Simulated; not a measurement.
# FeO2 (R-3m): further runs

The runs below take FeO2 through single point, equation of state, phonons, with PBEsol, PBE.

Program: an electronic-structure code. These are calculated values, not measurements. Logs are shortened: lines on timing, memory, paths and dates and some standing lists are left out, and cuts for length are marked.

## (1) The crystal as given

The structure is trigonal, space group R-3m (No. 166). The conventional cell has a = 2.992 Å, b = 2.992 Å, c = 14.763 Å, α = 90.00°, β = 90.00°, γ = 120.00°. Fe (site symmetry -3m) is surrounded by 6 O at 1.98 Å. O (site symmetry 3m) has 3 Fe at 1.98 Å as nearest neighbours.

The cell comes from a database or a generator and needn't be the stable form of this composition.

## (2) Single point, PBEsol, collinear spin, ferromagnetic start, 11.95 Å³/atom (volume scaled by 0.94)

Contents of input.yaml:

```yaml
crystal:
  lattice:
    - [1.4653177155, 0.8460015775, 4.820678922]
    - [-1.4653177155, 0.8460015775, 4.820678922]
    - [0.0, -1.6920031551, 4.820678922]
  atoms:
    - { symbol: Fe, position: [0.5, 0.5, 0.5], spin: 3.0 }
    - { symbol: O, position: [0.232084, 0.232084, 0.232084] }
    - { symbol: O, position: [0.767916, 0.767916, 0.767916] }
hamiltonian:
  xc: pbesol
  pseudopotentials: { kind: paw }
magnetization:
  spin_polarized: true
kpoints:
  mp_grid: { grid: [10, 10, 10] }
scf:
  occupations: { method: fermi_dirac, width: 0.05 }
output:
  forces: true
  stress: true
  eigenvalues: true
```

Potentials or basis: built-in PAW.

Run with:

```sh
> dft run input.yaml --threads 2 --pin off --max-ram 5632MiB --backend cpu --events-out ev --progress --plain --runs-dir out
```

The log of the run:

```text
Warning: RAYON_NUM_THREADS=2 ignored (pool sized by the plan → 2); use --threads N
basis.fft_grid_basis auto: the FFT boxes are laid along the combinations [[1, 0, -1], [0, 1, -1], [0, 0, 1]] of the cell's own vectors, 2.931, 2.931 and 5.109 Å long. The dense box has 20×20×36 points. Along the cell's own vectors, as sized, it would have 36×36×36, 3.24 times as many. Of the 12 symmetry operations that the crystal satisfies within crystal.symmetry.tolerance (time reversal apart; of a slab, those that keep its plane) the dense box along the cell's own vectors carries 12, and the one as laid loses 8 of those. basis.fft_grid_basis: typed keeps the cell's own vectors: state it where this run's energies or levels are differenced outside the engine with another run's, or held beside a run that keeps those vectors.
Engine: dft, x86_64-unknown-linux-gnu
Pseudopotentials: kind: paw
Pseudopotential: Fe, paw, valence charge 16, recommended cutoff 420 eV (normal), Fe.paw
Pseudopotential: O, paw, valence charge 6, recommended cutoff 420 eV (normal), O.paw
Functional definition: PBEsol
  exchange = pbesol_x
  correlation = pbesol_c
Crystal: 3 atoms, lattice volume = 35.856 Å³
Basis set: ecut = 420 eV, 683 PW (Γ), FFT grids on a1−a3, a2−a3, a3, exchange–correlation on 40×40×72 points (8 copies of the dense FFT grid, shifted against one another)
Bands: 20, of which v1, the nominal top of the filled ones, is band 14 counted from 1 (13 counted from 0)
Symmetry: 12 space group operations
Space group: R-3m (ITA 166), of the structure as read, at distance tolerance 3.3e-5 Å
Magnetic group: BNS 166.97 (UNI 1327), of the structure as read, at distance tolerance 3.3e-5 Å
k-points: 116 of 1000
Non-local potential: Fe, projectors of the file, l = 0: 3, l = 1: 2, l = 2: 3, l = 3: 1
Non-local potential: O, projectors of the file, l = 0: 2, l = 1: 2, l = 2: 1
PAW form: soft (Blöchl's): semilocal exchange-correlation on the pseudo side does not see the compensation charge
PAW frozen core: Fe, regenerated for the run's functional, and the local potential with it (the file was generated under x = pbe(κ = 0.804, μ = 0.2195149727645171), c = pbe(β = 0.06672455060314922))
PAW frozen core: O, regenerated for the run's functional, and the local potential with it (the file was generated under x = pbe(κ = 0.804, μ = 0.2195149727645171), c = pbe(β = 0.06672455060314922))
PAW one-centre angular grid: Fe, 590 points (default); XC on 64 Gauss nodes
PAW one-centre angular grid: O, 110 points (default); XC on 64 Gauss nodes
Initial density: superposition of atomic densities (chi_scale 0.1, normalization cell, long waves kept (reshape's long-wave potential 0.16 eV rms))
Starting moments: Σ|m| = 3 μB on 1 of 3 sites
Initial wavefunctions: pseudopotential atomic-orbital guess
Functional: x = pbesol(κ = 0.804, μ = 0.12345679012345678), c = pbesol(β = 0.046)
SCF iter   1: F=—  HF=-5568.582055 eV  |F-HF|=—  |Δ(HF+E_count)|=         —  Δρ=1.02e-1 (↑4.78e-2 ↓1.02e-1)  dr2=5.39e0  dr2_m=8.62e-1  M=2.000 μB ∫|m|=2.067 μB  β_m=0.30  ethr=3.10e-3  ⟨swp⟩=5.7  Hψ=20247  notcnv=0
Mixer restart at iter 1: flushing history
preconditioner: auto → none  [metal: Δε(μ)=0.010 eV  Ē_g=12.796 eV  σ=0.050 eV  W_gap=0.05  n_scr=10 (ndim 8)  ℏωp=27.7 eV  f_vac=0.168  D(μ)=3.92/eV (n_scr^D=48)  sad-step TF]
SCF iter   2: F=—  HF=-5568.904080 eV  |F-HF|=—  |Δ(HF+E_count)|=   3.22e-1  Δρ=4.97e-2 (↑4.31e-2 ↓4.97e-2)  dr2=1.07e0  dr2_m=4.82e-1  M=2.000 μB ∫|m|=2.065 μB  β_m=0.42  ethr=3.10e-3  ⟨swp⟩=3.6  Hψ=10970  notcnv=0  defer=132
SCF iter   3: F=—  HF=-5568.755122 eV  |F-HF|=—  |Δ(HF+E_count)|=   1.49e-1  Δρ=2.73e-2 (↑1.88e-2 ↓2.73e-2)  dr2=2.92e-1  dr2_m=1.13e-1  M=2.000 μB ∫|m|=2.041 μB  β_m=0.51  ethr=3.10e-3  ⟨swp⟩=2.3  Hψ=7699  notcnv=0  defer=132
SCF iter   4: F=—  HF=-5568.747111 eV  |F-HF|=—  |Δ(HF+E_count)|=   8.01e-3  Δρ=7.34e-3 (↑7.34e-3 ↓4.03e-3)  dr2=2.18e-2  dr2_m=3.58e-3  M=2.000 μB ∫|m|=2.032 μB  β_m=0.65  ethr=1.04e-3  ⟨swp⟩=2.6  Hψ=7583  notcnv=0  defer=132
SCF iter   5: F=—  HF=-5568.764471 eV  |F-HF|=—  |Δ(HF+E_count)|=   1.74e-2  Δρ=3.14e-3 (↑3.14e-3 ↓2.43e-3)  dr2=7.16e-3  dr2_m=4.34e-4  M=2.000 μB ∫|m|=2.032 μB  β_m=0.76  ethr=7.78e-5  ⟨swp⟩=2.5  Hψ=9828  notcnv=0  defer=132
SCF iter   6: F=—  HF=-5568.765022 eV  |F-HF|=—  |Δ(HF+E_count)|=   5.51e-4  Δρ=1.28e-3 (↑1.18e-3 ↓1.28e-3)  dr2=1.31e-3  dr2_m=3.39e-5  M=2.000 μB ∫|m|=2.031 μB  β_m=0.65  ethr=2.56e-5  ⟨swp⟩=2.1  Hψ=8600  notcnv=0  defer=132
SCF iter   7: F=—  HF=-5568.764843 eV  |F-HF|=—  |Δ(HF+E_count)|=   1.79e-4  Δρ=7.16e-4 (↑4.04e-4 ↓7.16e-4)  dr2=2.91e-4  dr2_m=2.14e-5  M=2.000 μB ∫|m|=2.031 μB  β_m=0.83  ethr=4.68e-6  ⟨swp⟩=2.8  Hψ=7650  notcnv=0  defer=132
SCF iter   8: F=—  HF=-5568.764855 eV  |F-HF|=—  |Δ(HF+E_count)|=   1.17e-5  Δρ=1.93e-4 (↑1.19e-4 ↓1.93e-4)  dr2=2.47e-5  dr2_m=2.82e-6  M=2.000 μB ∫|m|=2.031 μB  β_m=0.78  ethr=1.04e-6  ⟨swp⟩=2.5  Hψ=6664  notcnv=0  defer=132
SCF iter   9: F=—  HF=-5568.764852 eV  |F-HF|=—  |Δ(HF+E_count)|=   2.46e-6  Δρ=3.35e-5 (↑2.43e-5 ↓3.35e-5)  dr2=2.17e-7  dr2_m=1.73e-7  M=2.000 μB ∫|m|=2.031 μB  β_m=0.83  ethr=8.81e-8  ⟨swp⟩=2.0  Hψ=6289  notcnv=0  defer=132
SCF iter  10: F=—  HF=-5568.764852 eV  |F-HF|=—  |Δ(HF+E_count)|=  5.09e-11  Δρ=2.41e-5 (↑1.19e-5 ↓2.41e-5)  dr2=3.24e-7  dr2_m=2.64e-8  M=2.000 μB ∫|m|=2.031 μB  β_m=0.91  ethr=7.75e-10  ⟨swp⟩=2.1  Hψ=8086  notcnv=0  defer=132
SCF iter  11: F=—  HF=-5568.764852 eV  |F-HF|=—  |Δ(HF+E_count)|=   4.03e-8  Δρ=1.02e-5 (↑8.90e-6 ↓1.02e-5)  dr2=7.45e-8  dr2_m=1.00e-8  M=2.000 μB ∫|m|=2.031 μB  β_m=0.74  ethr=7.75e-10  ⟨swp⟩=2.2  Hψ=7068  notcnv=0  defer=132
SCF iter  12: F=-5568.764852 eV  HF=-5568.764852 eV  |F-HF|=3.64e-8  |Δ(HF+E_count)|=   1.88e-8  Δρ=7.87e-6 (↑2.90e-6 ↓7.87e-6)  dr2=4.43e-8  dr2_m=3.64e-9  M=2.000 μB ∫|m|=2.031 μB  ethr=2.66e-10  ⟨swp⟩=5.6  Hψ=18419  notcnv=0
SCF 1 converged in 12 iterations: F = -5568.764852 eV  dr2 = 4.43e-8
SCF converged after 12 iterations
Magnetization: 2.0000 μB (15.0000 up, 13.0000 down)
Absolute magnetization: 2.0313 μB (∫|ρ↑−ρ↓|, with the PAW one-centre terms)
Spin contamination: 0.0262 ħ² per cell (⟨S²⟩ above its minimum at these occupations)
Per-site moments (μB) at R_I (Å): [(1.7003917774014357, 0.7996458112989804), (0.054807558032987154, 0.7996458112989804), (0.054807558032987286, 0.7996458112989805)]
Free energy (F): -5568.764852 eV
Harris-Foulkes:  -5568.764852 eV  (|F-HF|=3.64e-8)
Internal energy: -5568.730652 eV  (E = F + TS)
E sigma→0 (E₀):  -5568.747752 eV
Entropy (-TS):   -0.034201 eV (-11.400 meV/atom)
Fermi energy:    6.553958 eV
--- Per-component energies (eV) ---
  E_band       = -444.546547
  E_kinetic    = 687.084119
  E_local      = -4441.824941  (includes V_loc(G=0)·N_el)
  E_nonlocal   = 312.997651
  E_hartree    = 1844.462400
  E_xc         = -259.295708
  E_vxc        = -333.690264  (∫ρ·V_xc dr)
  E_paw        = -1633.073568  (= ΣΔE_a)
  E_vpaw       = -358.057530  (= ΣTr[D̂ρ^β])
  E_aug_tail   = 0.005978  (compensation charges beyond the density's cutoff)
  E_ewald      = -2079.336360
  E_core_change = 0.249777  (= ΣΔE_core)
  E_smearing   = -0.034201  (= −TS)
  E_closure    = 0.000000  (closes the sum)
  Σ components = -5568.764852   (vs F -5568.764852, Δ=0.00e0)
--- Forces (eV/Å), atoms counted from 1 ---
  atom   1  Fe     0.00000000     0.00000000    -0.00000000
  atom   2  O      0.00000000     0.00000000    -1.06679813
  atom   3  O      0.00000000    -0.00000000     1.06679813
  max |Σ_I F_I| component: 1.31e-31 eV/Å
--- Stress (GPa, compression-positive) ---
      -23.140732       0.000000       0.000000
        0.000000     -23.140732      -0.000000
        0.000000      -0.000000      -9.124116
  P = ⅓ Tr σ = -18.4685 GPa (-184.685 kbar)
--- Band table (eV; the first three rows and the last of 232) ---
  k-point 0 ↑: bands = ["-82.3648", "-48.5940", "-48.5940", "-48.2457", "-13.0510", "-10.9044", "0.4875", "0.5753", "0.5753", "3.9301", "3.9301", "4.7344", "4.7344", "4.9634", "5.7940", "8.3937", "8.3937", "12.6549", "16.0463", "19.6261"]
  k-point 1 ↑: bands = ["-82.3641", "-48.6013", "-48.5957", "-48.2446", "-12.9377", "-10.9301", "0.5384", "0.6343", "0.6653", "3.4904", "3.6354", "4.6490", "4.9525", "5.1200", "5.8239", "8.1062", "8.3260", "13.0987", "16.4770", "19.6789"]
  k-point 2 ↑: bands = ["-82.3622", "-48.6201", "-48.6002", "-48.2417", "-12.6253", "-11.0018", "0.4877", "0.9052", "1.0173", "2.5419", "3.2030", "4.5547", "5.1311", "5.3109", "5.7584", "7.5255", "8.2083", "14.2145", "17.4804", "19.8291"]
  k-point 115 ↓: bands = ["-80.2617", "-46.5205", "-46.5205", "-46.2266", "-12.8571", "-10.9151", "1.2471", "1.2471", "1.6641", "4.1652", "4.7782", "4.7782", "5.9980", "5.9980", "7.5561", "9.3368", "9.3368", "14.9063", "15.0237", "19.2124"]
```

Wall time 12 s (2 threads of Intel Xeon at 2.70GHz, shared host); peak memory 0.45 GiB.

Results:

```
Free energy            : -5568.7649 eV
Pressure               : -18.5 GPa
Largest force          : 1.067 eV/Å
Band gap on the k mesh : none (metal or under the smearing width)
Net moment             : 2.00 μB per cell
Absolute moment        : 2.03 μB per cell
Site moments           : Fe +1.70; O +0.05 μB
```

Caveat: the pressure holds a Pulay correction of +0.8 GPa for the finite cutoff; a cell with one magnetic atom can't hold antiferromagnetic order, which such compounds often take; semilocal functionals often make such compounds metallic where correlation or magnetic order opens a gap, which also shifts bond lengths; the PAW data sets come from PBE, with cores solved anew for the run's functional, which leaves a small shift of forces and pressure; forces of over 1 eV/Å show positions far from the minimum, so gaps and moduli don't describe the material at rest.

## (3) Single point, PBEsol, collinear spin, ferromagnetic start, 12.21 Å³/atom (volume scaled by 0.96)

Edit input.yaml of step 2 so:

```diff
@@ -2,5 +2,5 @@
   lattice:
-    - [1.4653177155, 0.8460015775, 4.820678922]
-    - [-1.4653177155, 0.8460015775, 4.820678922]
-    - [0.0, -1.6920031551, 4.820678922]
+    - [1.4756371943, 0.8519595314, 4.8546284836]
+    - [-1.4756371943, 0.8519595314, 4.8546284836]
+    - [0.0, -1.7039190628, 4.8546284836]
   atoms:
```

Potentials or basis: built-in PAW.

Run with:

```sh
> dft run input.yaml --threads 2 --pin off --max-ram 5632MiB --backend cpu --events-out ev --progress --plain --runs-dir out
```

Wall time 11 s (2 threads of Intel Xeon at 2.70GHz, shared host); peak memory 0.45 GiB.

It converged, with:

- Free energy: -5568.6712 eV
- Pressure: -20.8 GPa
- Largest force: 1.276 eV/Å
- Band gap on the k mesh: none (metal or under the smearing width)
- Net moment: 2.00 μB per cell
- Absolute moment: 2.04 μB per cell
- Site moments: Fe +1.72; O +0.05 μB

Caveat: the pressure holds a Pulay correction of +0.8 GPa for the finite cutoff; a cell with one magnetic atom can't hold antiferromagnetic order, which such compounds often take; semilocal functionals often make such compounds metallic where correlation or magnetic order opens a gap, which also shifts bond lengths; the PAW data sets come from PBE, with cores solved anew for the run's functional, which leaves a small shift of forces and pressure; forces of over 1 eV/Å show positions far from the minimum, so gaps and moduli don't describe the material at rest.

(Part 1 of 2 ends here.)
